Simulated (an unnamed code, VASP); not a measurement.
One calculation of Cr, two programs

Contents of INCAR:

```
SYSTEM = Cr
PREC     = Accurate       ! precision mode
ENCUT    = 520            ! plane-wave cutoff, eV
EDIFF    = 1E-6           ! SCF threshold, eV
ISMEAR   = 0              ! smearing method
SIGMA    = 0.1            ! smearing width, eV
LREAL    = .False.        ! projectors in reciprocal space
LASPH    = .True.         ! aspherical terms in the spheres
NELM     = 100            ! most SCF steps
ALGO     = Fast           ! electronic algorithm
ISIF     = 2              ! what is computed and relaxed
LWAVE    = .False.        ! write WAVECAR
LCHARG   = .True.         ! write CHGCAR
GGA      = PE             ! functional
LELF     = .True.         ! ELF
LVHAR    = .True.       
NBANDS   = 12             ! bands
```

The input KPOINTS:

```
regular mesh
0
Gamma
  20 20 20
  0 0 0
```

Contents of POSCAR:

```
Cr
1.0
   -1.4419500000      1.4419500000      1.4419500000
    1.4419500000     -1.4419500000      1.4419500000
    1.4419500000      1.4419500000     -1.4419500000
Cr
1
Direct
    0.0000000000      0.0000000000      0.0000000000
```

Input for the unnamed code:

```yaml
crystal:
  lattice:
    - [-1.44195, 1.44195, 1.44195]
    - [1.44195, -1.44195, 1.44195]
    - [1.44195, 1.44195, -1.44195]
  atoms:
    - { symbol: Cr, position: [0.0, 0.0, 0.0] }
basis:
  ecutwfc: 420
kpoints:
  mp_grid: { grid: [20, 20, 20] }
hamiltonian:
  xc: pbe
scf:
  occupations: { method: gaussian, width: 0.1 }
output:
  forces: true
  stress: true
  eigenvalues: true
  populations: true
```

Alike in both runs: task single point; functional PBE; k mesh 20 × 20 × 20; occupations gaussian, width 0.1 eV; no spin polarisation.

```csv
,VASP,unnamed code
version,VASP 6.6.1,unnamed code
potentials or method,"VASP PAW PBE potentials, release 64 (Cr_pv)","scalar-relativistic, plane waves, PAW"
plane-wave cutoff (eV),520,420
valence electrons in the cell,12,14
```

|  | VASP | unnamed code | unnamed code less VASP |
| --- | --- | --- | --- |
| gap on the k mesh at the Fermi level (eV) | none | none | - |
| pressure (GPa) | -9.5 | -9.0 | +0.51 |

A gap of «none» marks a metal or a gap that the smearing closes. The functional is the same, so the differences come from potentials, cutoffs and numerics. The two sets of potentials don't hold the same shells in valence.

Caveats: the run has no spin polarisation. Spin polarisation is off, so any magnetic state and its effect on volume and gap are missing.

Run times:

- unnamed code: 3.2 s of wall time on 1 thread (processor not recorded), started by `dft run input.yaml --threads 1 --pin off --max-ram 2560MiB --backend cpu --events-out ev --progress --plain --runs-dir out`.

Each time is that of a single run on a shared host, so it is rough. A run may also have computed things that aren't shown. The unnamed code was a development build. These times show the scale of the cost.
